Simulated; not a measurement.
Runs of the program on BiRh. Symmetry: P6_3/mmc, No. 194, hexagonal system. The conventional cell has a = 4.094 Å, b = 4.094 Å, c = 5.663 Å, α = 90.00°, β = 90.00°, γ = 120.00°. Bi (site symmetry -6m2) is surrounded by 6 Rh at 2.76 Å. Around Rh (site symmetry -3m) lie 6 Bi at 2.76 Å and 2 Rh at 2.83 Å.

```tsv
task	level	cutoff (eV)	basis error allowed	pressure (GPa)
band structure	r2SCAN	250	0.002 eV/atom	(a)
band structure	PBEsol	250	0.002 eV/atom	0.4
band structure	LDA	250	0.002 eV/atom	-2.7
single point	PBEsol	270	0.001 eV/atom	0.4
```

Alike in all rows: potentials or basis all-electron LAPW, scalar-relativistic; no spin polarisation; cell as given; k mesh 8 × 8 × 5; smearing fermi-dirac 0.05 eV.

Question: Estimate the missing entries.

Answer: (a) 3.0.

Not every run made on this cell is shown here.

Cost: 4 timed runs behind this (inputs of 4 atoms) took 51 to 81 s of wall time each, on 2 threads of AMD EPYC (Zen 3) or Intel Xeon at 2.5 GHz (Skylake/Cascade Lake). The hosts were shared, so the times are rough. The program was a development build.
